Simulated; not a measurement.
Crystal: Al.

```
CELL_PARAMETERS angstrom
2.81246 0.00000 0.00000
-1.40623 2.43566 0.00000
0.00000 0.00000 4.86685
ATOMIC_POSITIONS crystal
Al 0.33333 0.66667 0.25000
Al 0.66667 0.33333 0.75000
```

This isn't the form of Al at room conditions, which is fcc.

Base run:

* Program: an electronic-structure code
* Functional: PBEsol
* Potentials or basis: all-electron LAPW, scalar-relativistic
* Cutoff: 138 eV
* Density cutoff: 553 eV
* Basis error allowed: 0.001 eV/atom
* k mesh: 11 × 11 × 6
* Occupations: fermi-dirac, width 0.05 eV
* Spin: no spin polarisation

Its results: pressure -1.3 GPa.

The run is repeated on the same cell with these changes: functional from PBEsol to r2SCAN. What comes out?

Pressure -2.7 GPa.

Not every run made on this cell is shown here.

Cost: of two timed runs behind this (inputs of 2 atoms), the shorter took 5.8 s of wall time and the longer 5.9 s, on one thread of Arm Neoverse V2. The hosts were shared with other jobs. The program was a development build.
